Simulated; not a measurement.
The calculation used DFT PBE, scalar-relativistic, plane waves, PAW.

Settings: cutoff 420 eV, Γ-centred mesh 9×8×9 on the computed 4-atom cell, Gaussian smearing of 0.10 eV; no spin polarisation.

```xyz
4
Lattice="0.0000 3.7167 3.7167 4.0133 -0.2967 4.0133 3.7167 3.7167 0.0000" Properties=species:S:1:pos:R:3 pbc="T T T"
Zn   -0.0154    0.0154   -0.0154
Hg    1.9625    1.7542    1.9625
Hg    5.7786    5.3714    5.7786
Hg    3.8694    3.5640    3.8694
```

Is this geometry at equilibrium? Which atom feels the largest force?

It isn't. Atom 3 (Hg) feels (0.07, -0.07, 0.07) eV/Å, 0.120 eV/Å in size, and symmetry-related atoms feel the same size.

Give all forces and the stress.

```json
{"atom": "Zn1", "Fx": "-0.001", "Fy": "0.000", "Fz": "-0.001"}
{"atom": "Hg2", "Fx": "-0.068", "Fy": "0.069", "Fz": "-0.068"}
{"atom": "Hg3", "Fx": "0.069", "Fy": "-0.070", "Fz": "0.069"}
{"atom": "Hg4", "Fx": "0.000", "Fy": "0.001", "Fz": "0.000"}
```
Stress (GPa, compression positive):
```
-1.61  0.03 -0.16
 0.03 -1.38  0.03
-0.16  0.03 -1.61
```

Spin–orbit coupling is left out, which can shift energies with elements as heavy as these.

The PBE single point behind this (4 atoms in its input) took 33 s (wall time) on one thread (processor not recorded). Launch command: `dft run input.yaml --threads 1 --pin off --max-ram 1331MiB --backend cpu --events-out ev --progress --plain --runs-dir out`. The program was a development build.
